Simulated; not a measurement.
## B$_{2}$Ru: hydrostatic pressure series

Computed with DFT PBEsol, scalar-relativistic, plane waves, PAW. (420 eV cutoff, 12×8×10 k-mesh, Gaussian smearing of 0.10 eV, no spin polarisation)

The relaxed crystal:

```
B Ru
1.0
     2.85227    0.00000    0.00000
     0.00000    4.62303    0.00000
     0.00000    0.00000    4.02304
B Ru
4 2
Cartesian
  0.0000 3.7155 1.4588
  0.0000 0.9075 1.4588
  1.4261 1.4040 2.5643
  1.4261 3.2191 2.5643
  0.0000 0.0000 3.4146
  1.4261 2.3115 0.6085
```

Cell and atoms are relaxed at each pressure within the symmetry of the start, at zero temperature, so transitions that lower the symmetry aren't seen. The k-mesh given is that at zero pressure and may differ at others. a, b and c are the lengths of the cell vectors above.

Pressures computed: -2, 2, 5, 10, 20, 40 GPa.

(1) At which pressure does the cell have a = 2.782, b = 4.536 and c = 3.964 Å?

## Answers

(1) About 20 GPa, where V/V0 = 0.943.

Timing: 7 of the runs behind this (inputs of 6 atoms) took 73 s to 2.4 min of wall time each (median 98 s), on one thread of Arm Neoverse V1 or Intel Xeon Platinum 8259CL (Skylake/Cascade Lake). Of these: PBEsol cell relaxation, 2.4 min. The hosts were shared with other jobs. The program was a development build.
